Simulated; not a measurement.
Runs of the program on NbP. Symmetry: I4_1md, No. 109, tetragonal system. Conventional cell: a = 3.350 Å, b = 3.350 Å, c = 11.480 Å, α = 90.00°, β = 90.00°, γ = 90.00°. Nb (site symmetry 2mm) has 6 P at 2.55 Å as nearest neighbours. Around P (site symmetry 2mm) lie 6 Nb at 2.55 Å. The cell is a database's computed one.

```csv
task,level,potentials or basis,cutoff (eV),basis error allowed,pressure (GPa),V0 of scaled cells (Å³/atom),B0 (GPa),largest force (eV/Å)
band structure,PBEsol,"all-electron LAPW, inner shells corrected to Dirac's equation",207,0.002 eV/atom,-6.4,-,-,0.02
equation of state,r2SCAN,"all-electron LAPW, scalar-relativistic",-,0.002 eV/atom,-,(b),197,-
equation of state,LDA,"all-electron LAPW, scalar-relativistic",-,0.002 eV/atom,-,(a),213,-
band structure,PBEsol,all-electron PAW datasets made for the crystal,240,-,-6.4,-,-,0.02
equation of state,PBEsol,"all-electron LAPW, scalar-relativistic",-,0.002 eV/atom,-,15.57,205,-
```

Alike in all rows: no spin polarisation; cell as given; k mesh 11 × 11 × 11; smearing fermi-dirac 0.05 eV.

Question: Fill in the values left out.

Answer: (a) 15.34; (b) 15.96.

Caveats: the cell was scaled at fixed shape and fractional positions, which overstates the stiffness of a crystal with free parameters, most of all of layers and chains (some runs).

The runs don't all hold the same shells in valence.

Wall time of the runs with 4 atoms in the input: PBEsol band structure (2 runs), 39 to 70 s each; PBEsol equation of state, 8 min; LDA equation of state, 9.8 min; r2SCAN equation of state, 11 min. They ran on 2 threads of Arm Neoverse V1 or Arm Neoverse V2. The times give a sense of scale, and aren't a controlled comparison. The hosts were shared, and the program was a development build.
